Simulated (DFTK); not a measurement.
Crystal: CrB2.

```
Cr B
1.0
     2.97000    0.00000    0.00000
    -1.48500    2.57210    0.00000
     0.00000    0.00000    3.07000
Cr B
1 2
Cartesian
  0.0000 0.0000 0.0000
  1.4850 0.8574 1.5350
  0.0000 1.7147 1.5350
```

Base run:

- Program: DFTK 0.8.2
- Functional: PBE
- Potentials or basis: dojo.nc.sr.pbe.v0_5.standard.upf (PBE)
- Cutoff: 1279 eV
- k mesh: 10 × 10 × 9
- Occupations: fermi-dirac, width 0.05 eV
- Spin: collinear spin, ferromagnetic start
- Starting moments: [3.0, 0.0, 0.0] μB

Its results: band gap on the k mesh none (metal or under the smearing width); pressure -1.7 GPa; net moment 1.57 μB per cell; site moments Cr +1.62; B -0.03 μB.

**Question.** After a change of settings the same cell gave: band gap on the k mesh none (metal or under the smearing width); pressure -1.1 GPa; net moment 1.69 μB per cell; site moments Cr +1.76; B -0.03 μB. Which change was it?
A. potentials or basis from dojo.nc.sr.pbe.v0_5.standard.upf (PBE) to in-house norm-conserving set (PBE, scalar relativistic)
B. potentials or basis from dojo.nc.sr.pbe.v0_5.standard.upf (PBE) to SG15 1.2 (PBE); cutoff from 1279 eV to 1225 eV
C. potentials or basis from dojo.nc.sr.pbe.v0_5.standard.upf (PBE) to dojo.nc.sr.pbe.v0_5.stringent.upf (PBE); cutoff from 1279 eV to 1633 eV
D. potentials or basis from dojo.nc.sr.pbe.v0_5.standard.upf (PBE) to SPMS 1.0 (PBE); cutoff from 1279 eV to 1225 eV

**Answer.** B.

Caveats: a cell with one magnetic atom can't hold antiferromagnetic order, which such compounds often take.

Run times: 9 timed runs behind this (inputs of 3 atoms) took 3.8 to 7.9 min of wall time each (median 4.1 min), on one thread of AMD EPYC 7R43 (Zen 3) or Intel Xeon 6975P-C (Granite Rapids). Launch command: `julia --threads=1 run.jl`. The hosts were shared, so the times are rough.
